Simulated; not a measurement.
BaC2:

```
Ba C
1.0
     3.83047   -2.38863    0.00000
     3.83047    2.38863    0.00000
    -2.88093    0.00000    7.82739
Ba C
2 4
Direct
  0.18979 0.81021 0.25000
  0.81021 0.18979 0.75000
  0.41403 0.10672 0.05447
  0.89328 0.58597 0.44553
  0.10672 0.41403 0.55447
  0.58597 0.89328 0.94553
```

The cell comes from a database or a generator and needn't be the stable form of this composition.

- Program: an electronic-structure code
- Task: single point
- Functional: PBE
- Potentials or basis: built-in PAW
- Cutoff: 420 eV (not typed: the program's choice for these potentials)
- k mesh: 7 × 7 × 4
- Occupations: fermi-dirac, width 0.05 eV
- Spin: no spin polarisation

On this cell: pressure -0.6 GPa; largest force 0.100 eV/Å; band gap on the k mesh 2.28 eV, indirect (least direct gap 2.33 eV).

The same run follows on a disturbed copy (atoms moved at random, drawn with an rms of 0.05 Å):

```
Ba C
1.0
     3.83047   -2.38863    0.00000
     3.83047    2.38863    0.00000
    -2.88093    0.00000    7.82739
Ba C
2 4
Direct
  0.18283 0.80404 0.24716
  0.80290 0.18071 0.74612
  0.41132 0.11652 0.05552
  0.88990 0.57797 0.44631
  0.11434 0.40758 0.55516
  0.58898 0.90057 0.94467
```

Question: What changes?

Answer: The energy moves by +8.0 meV/atom; pressure -1.7 GPa; largest force 1.979 eV/Å; band gap on the k mesh 2.23 eV, indirect (least direct gap 2.30 eV).

Forces in eV/Å, atoms in the order of the input:
```
Ba   0.080  0.023  0.061
Ba   0.172 -0.007  0.063
C    0.146 -1.465 -1.322
C   -0.037 -0.643  0.559
C    0.003  0.730 -0.641
C   -0.365  1.361  1.280
```

Stress tensor (GPa, compression positive):
```
-0.47  0.10  0.43
 0.10 -2.42 -0.76
 0.43 -0.76 -2.16
```

Caveats: odd divisions of the mesh miss points on the zone boundary, where band edges often lie, so the gap on the mesh can be too wide; spin-orbit coupling is left out, which moves the levels of the heavy elements.

A k mesh can miss the band edges.

Of two timed runs behind this (PBE single point; inputs of 6 atoms), the shorter took 5.5 s of wall time and the longer 15 s, on 2 threads of Arm Neoverse V2. Launch command: `dft run input.yaml --threads 2 --pin off --max-ram 5120MiB --backend cpu --events-out ev --progress --plain --runs-dir out`. The hosts were shared with other jobs. The program was a development build.
